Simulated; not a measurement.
Level of theory: DFT PBE, scalar-relativistic, plane waves, PAW. All cells share a 420 eV cutoff and Γ-centred k meshes spaced at most about 0.3 Å⁻¹ (about 0.25 or finer for metals, 2π included). No spin polarisation.

Temperature and zero-point effects are left out.

Compare these two cells of ScAg2, each relaxed at this level.

A.

```cif
data_structure
_symmetry_space_group_name_H-M 'P6/mmm'
_symmetry_Int_Tables_number 191
_cell_length_a 4.7195
_cell_length_b 4.7195
_cell_length_c 3.0512
_cell_angle_alpha 90.000
_cell_angle_beta 90.000
_cell_angle_gamma 120.000
_cell_volume 58.86
loop_
_atom_site_label
_atom_site_type_symbol
_atom_site_symmetry_multiplicity
_atom_site_Wyckoff_symbol
_atom_site_fract_x
_atom_site_fract_y
_atom_site_fract_z
_atom_site_occupancy
Sc1 Sc 1 a 0.00000 0.00000 0.00000 1
Ag1 Ag 2 d 0.66667 0.33333 0.50000 1
```

B.

```cif
data_structure
_symmetry_space_group_name_H-M 'I4/mmm'
_symmetry_Int_Tables_number 139
_cell_length_a 3.5683
_cell_length_b 3.5683
_cell_length_c 8.9660
_cell_angle_alpha 90.000
_cell_angle_beta 90.000
_cell_angle_gamma 90.000
_cell_volume 114.16
loop_
_atom_site_label
_atom_site_type_symbol
_atom_site_symmetry_multiplicity
_atom_site_Wyckoff_symbol
_atom_site_fract_x
_atom_site_fract_y
_atom_site_fract_z
_atom_site_occupancy
Sc1 Sc 2 a 0.00000 0.00000 0.00000 1
Ag1 Ag 4 e 0.50000 0.50000 0.16621 1
```

**Question.** Which would you expect to be lower, and how large is the difference?

**Answer.** B is lower, by 136 meV/atom. A has space group P6/mmm (No. 191), 19.6 Å³/atom and no gap on its mesh; B has the MoSi2 (C11b) type, space group I4/mmm (No. 139), 19.0 Å³/atom and no gap. Counting all near atoms (those within 1.25 times the shortest distance at each site; a plus sign parts nearer from farther groups), A has Sc 14, Ag 3+8 and B has Sc 10+4, Ag 10+4. The denser one is the lower, and pressure would at first widen the difference. In A, around Sc lie 2 Sc at 3.05 Å and 12 Ag at 3.12 Å; Ag has 3 Ag at 2.72 Å, 2 Ag at 3.05 Å and 6 Sc at 3.12 Å. In B, Sc has 10 Ag at 2.93–2.99 Å and 4 Sc at 3.57 Å; Ag has 5 Sc at 2.93–2.99 Å, 5 Ag at 2.94–2.98 Å and 4 Ag at 3.57 Å. Origin: A, invented; B, reached from a Materials Project cell.

Cells relaxed within their symmetry can be saddle points.
